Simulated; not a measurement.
# Calculated field gradients at the nuclei for NaH2N

The cell is a Materials Project structure (computed, not necessarily an observed phase).

```cif
data_NaH2N
_symmetry_space_group_name_H-M 'Fddd:1'
_symmetry_Int_Tables_number 70
_cell_length_a 7.8110
_cell_length_b 9.0005
_cell_length_c 10.1430
_cell_angle_alpha 90.000
_cell_angle_beta 90.000
_cell_angle_gamma 90.000
loop_
_atom_site_label
_atom_site_type_symbol
_atom_site_symmetry_multiplicity
_atom_site_Wyckoff_symbol
_atom_site_fract_x
_atom_site_fract_y
_atom_site_fract_z
Na Na 16 g 0.2500 0.2500 0.3968
H H 32 h 0.5747 0.7157 0.6782
N N 16 e 0.4913 0.2500 0.2500
```

One atom of each set is listed; the run and its k-mesh use a cell of 16 atoms with edges of 6.78, 6.40, 5.96 Å.

Level of theory: DFT, PBE, plane waves and PAW, scalar-relativistic, 420 eV cutoff, Γ-centred 6×6×6 k-points, Fermi–Dirac smearing 0.02 eV.

Conventions: |V_zz| ≥ |V_yy| ≥ |V_xx|, η = (V_xx − V_yy)/V_zz, C_Q = eQV_zz/h.

23Na: I = 3/2, Q = 104.0 mb; ²H: I = 1, Q = 2.858 mb; 14N: I = 1, Q = 20.44 mb. Nuclear quadrupole moments: year-2017 set (Pyykkö).

```json
{"site": "Na", "atoms": "4", "first shell": "4 N at 2.40–2.48 Å", "V_xx, V_yy, V_zz (10²¹ V/m²)": "0.26, 0.76, -1.02", "η": "0.49", "C_Q (MHz)": "-2.57"}
{"site": "H", "atoms": "8", "first shell": "1 N at 1.03 Å", "V_xx, V_yy, V_zz (10²¹ V/m²)": "-1.70, -2.09, 3.78", "η": "0.10", "C_Q (MHz)": "0.261"}
{"site": "N", "atoms": "4", "first shell": "2 H at 1.03 Å, angle 101°; also 4 Na at 2.40–2.48 Å", "V_xx, V_yy, V_zz (10²¹ V/m²)": "0.51, 6.51, -7.02", "η": "0.85", "C_Q (MHz)": "-3.47"}
```

At H V_zz points along its bond to N (within 2°).

Cost: the run behind this (16 atoms in its input) took 29 s (wall time) on one thread of Arm Neoverse V1. Launch command: `dft run input.yaml --threads 1 --pin off --max-ram 2560MiB --backend cpu --events-out ev --progress --plain --runs-dir out`. The host was shared, and the program was a development build.
